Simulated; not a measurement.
SiO$_{2}$: a vibration from a frozen displacement

Theory: DFT r2SCAN, scalar-relativistic, plane waves, PAW. Settings: plane waves to 500 eV, k-mesh 6×6×4 (Γ-centred), Gaussian smearing 0.05 eV. No spin polarisation. Energies are free energies at this smearing, counted from the undisturbed cell; pressure is positive in compression.

Zero of the scan (relaxed at this level; this form isn't the usual structure):

```yaml
crystal:
  lattice:
    - [5.05968, 0.00000, 0.00000]
    - [-2.52984, 4.38181, 0.00000]
    - [0.00000, 0.00000, 5.54109]
  atoms:
    - { symbol: Si, position: [0.00000, 0.50000, 0.33333] }
    - { symbol: Si, position: [0.50000, 0.50000, 0.66667] }
    - { symbol: Si, position: [0.50000, 0.00000, 0.00000] }
    - { symbol: O, position: [0.58350, 0.79175, 0.83333] }
    - { symbol: O, position: [0.79175, 0.58350, 0.50000] }
    - { symbol: O, position: [0.79175, 0.20825, 0.16667] }
    - { symbol: O, position: [0.41650, 0.20825, 0.83333] }
    - { symbol: O, position: [0.20825, 0.41650, 0.50000] }
    - { symbol: O, position: [0.20825, 0.79175, 0.16667] }
```

Every Si atom is moved by x along the Cartesian unit vector (-0.808, 0.000, 0.590); the cell and all other atoms stay fixed. The cell's volume is 122.85 Å³; the moved atoms weigh 84.255 u together and the others 95.994 u. Some rows repeat others by symmetry and weren't run.

| x (Å) | ΔE (meV/cell) | total force on the moved atoms along the move (eV/Å) | pressure (GPa) |
| --- | --- | --- | --- |
| -0.1000 | 543.06 | 11.0599 | 1.7563 |
| -0.0875 | 414.00 | 9.5959 | 1.3355 |
| -0.0750 | 303.03 | 8.1645 | 0.9719 |
| -0.0625 | 209.77 | 6.7611 | 0.6651 |
| -0.0500 | 133.91 | 5.3810 | 0.4147 |
| -0.0375 | 75.17 | 4.0196 | 0.2203 |
| -0.0250 | 33.36 | 2.6720 | 0.0811 |
| -0.0125 | 8.33 | 1.3337 | -0.0020 |
| 0.0000 | 0.00 | 0.0000 | -0.0297 |
| 0.0125 | 8.33 | -1.3337 | -0.0020 |
| 0.0250 | 33.36 | -2.6720 | 0.0811 |
| 0.0375 | 75.17 | -4.0196 | 0.2203 |
| 0.0500 | 133.91 | -5.3810 | 0.4147 |
| 0.0625 | 209.77 | -6.7611 | 0.6651 |
| 0.0750 | 303.03 | -8.1645 | 0.9719 |
| 0.0875 | 414.00 | -9.5959 | 1.3355 |
| 0.1000 | 543.06 | -11.0599 | 1.7563 |

Question: What frequency belongs to this motion?

Answer: The force constant is k = −dF/dx = 106.696 eV/Å², from the parabola through x = -0.0125, 0 and 0.0125. In every cell the moved atoms swing against the rest, so the mass is μ = m₁m₂/(m₁ + m₂) = 44.871 u, and ν̃ = 521.5 cm⁻¹ × √(|k|/μ) = 804 cm⁻¹. The pattern needn't be a normal mode: ν̃² is then a weighted mean of the squared nonzero frequencies at the zone centre of this cell, taken without macroscopic field, so it lies between the lowest and the highest of them.

Question: How far does the harmonic law reach?

Answer: At x = -0.100 Å, kx²/2 = 533.48 meV against the computed 543.06 meV (+1.8 %): the well is still close to harmonic there.

Question: The pressure changes with x². What does that say about the frequency under compression?

Answer: With E = k(V)x²/2, k ∝ V^(−2γ) and x scaling with the cell as V^(1/3), P − P0 = −∂E/∂V = (2γ − 2/3) ΔE/V. At x = 0.0250 Å, V(P − P0) = 122.85 × 0.11075 / 160.2 eV = 84.92 meV and ΔE = 33.36 meV, so γ = 1/3 + V(P − P0)/(2ΔE) = 1.61. This is the Grüneisen parameter of the motion under uniform scaling of the cell: shrinking the cell evenly by 1 % in volume raises the frequency by about 1.61 %.

The stiff, nearly harmonic well reflects the strong, partly ionic Si–O bonds of the high-quartz framework: moving silicon against oxygen stretches some bonds, compresses others and bends the angles. A twofold axis makes the two directions of motion equivalent, so odd terms cancel and the slight hardening comes from even higher-order terms.

The motion is polar, and its tilt between the c axis and the basal plane mixes two symmetry species. The 804 cm⁻¹ therefore blends stretching and bending modes, and its closeness to a known quartz band near this frequency is no assignment.

The positive Grüneisen parameter fits bonds that stiffen as even scaling shortens them. Real quartz frameworks compress largely by tilting nearly rigid tetrahedra, which spares the bonds, so the measured pressure shifts of the stretching modes are probably weaker than 1.61 suggests.

Nor does the positive curvature show that high quartz is dynamically stable, since the tilting soft mode that leads to low quartz is nonpolar and by symmetry absent from this displacement.

Time and hardware: 9 of the runs behind this (r2SCAN single point; inputs of 9 atoms) needed 4.7 to 36 s of wall time each (median 27 s), on 2 threads of Arm Neoverse V2 or Intel Xeon 6975P-C (Granite Rapids). Launch command: `dft run input.yaml --threads 2 --pin off --max-ram 5120MiB --backend cpu --events-out ev --progress --plain --runs-dir out`. The hosts were shared with other jobs. The program was a development build.
